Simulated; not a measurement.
Crystal: B2Ru.

```
Ru B
1.0
     2.86500    0.00000    0.00000
     0.00000    4.64500    0.00000
     0.00000    0.00000    4.04500
Ru B
2 4
Direct
  0.50000 0.50000 0.15080
  0.00000 0.00000 0.84920
  0.50000 0.69100 0.63900
  0.50000 0.30900 0.63900
  0.00000 0.19100 0.36100
  0.00000 0.80900 0.36100
```

```yaml
Program: an electronic-structure code
Task: relaxation of cell and atoms
Functional: LDA
Potentials_or_basis: built-in PAW
Cutoff: "420 eV (not typed: the program's choice for these potentials)"
k_mesh: 9 × 6 × 7
Occupations: fermi-dirac, width 0.05 eV
Spin: no spin polarisation
```

At the start: volume 8.97 Å³/atom.

**Question.** How do energy, volume and symmetry change on relaxing?

**Answer.** It ends after 7 steps and the volume is 8.68 Å³/atom (-3.3 %); space group Pmmn (No. 59, to 0.05 Å).

The path:
```
step  energy change (eV)  largest force (eV/Å)  volume (Å³)
   1              0.0000                0.4598        53.83
   2             -0.0738                0.3033        52.10
   3             -0.0814                0.1560        51.98
   4             -0.0825                0.0957        52.06
   5             -0.0841                0.0102        52.06
   6             -0.0841                0.0020        52.06
   7             -0.0822                0.0015        52.06
```

Final structure:
```
Ru B
1.0
     2.83081    0.00000    0.00000
     0.00000    4.59562    0.00000
     0.00000    0.00000    4.00140
Ru B
2 4
Direct
  0.50000 0.50000 0.15111
  0.00000 0.00000 0.84889
  0.50000 0.69563 0.63709
  0.50000 0.30437 0.63709
  0.00000 0.19563 0.36291
  0.00000 0.80437 0.36291
```

Caveat: the plane-wave basis is chosen anew once the cell has moved, so the energies of steps on either side of that aren't comparable; the PAW data sets come from PBE, with cores solved anew for the run's functional, which leaves a small shift of forces and pressure.

A run of the LDA cell relaxation behind this (6 atoms in its input) took 20 s of wall time on 2 threads of Arm Neoverse V2, with a peak memory of 0.39 GiB. Command: `dft run input.yaml --threads 2 --pin off --max-ram 5632MiB --backend cpu --events-out ev --progress --plain --runs-dir out`. The host was shared with other jobs. The program was a development build.
